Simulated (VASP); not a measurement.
# GGA_COMPAT: 32 tests in VASP, energy and pressure at two fixed cells

In 32 series on 18 materials only this choice changed; each option is compared with the first row's run of the same material. Wanted: energy difference within 1 meV/atom; pressure within 0.1 GPa; forces within 0.005 eV/Å; gap on the mesh within 0.01 eV; in other series: energy difference within 1 meV/atom; pressure within 0.1 GPa; forces within 0.005 eV/Å; in other series: energy difference within 1 meV/atom; pressure within 0.1 GPa; forces within 0.005 eV/Å; moment within 0.02 μB/atom.

| GGA_COMPAT | Runs | Within half of the tolerance | Further off | No result | Median time against the first row |
|---|---|---|---|---|---|
| no | 32 | 32 | 0 | 0 | 1 |
| yes | 32 | 31 | 1 | 0 | 1.00 |

Times are compared on one kind of processor with the same number of cores, for runs of at least five seconds.

Among the options that agree in at least nine runs of ten, no other saves much time.

Materials: Al, AlN, BN, BeTe, C, CdTe, Fe, GaAs, GaN, Ge, InAs, InP, MgO, PbTe, SiC, Sn, ZnO, ZnS.

Time and hardware: 32 timed runs behind this needed 3.1 min to 1.7 h of wall time each (median 19 min), on 2 to 4 MPI ranks of various AMD EPYC and Intel Xeon processors. The hosts were shared with other jobs.
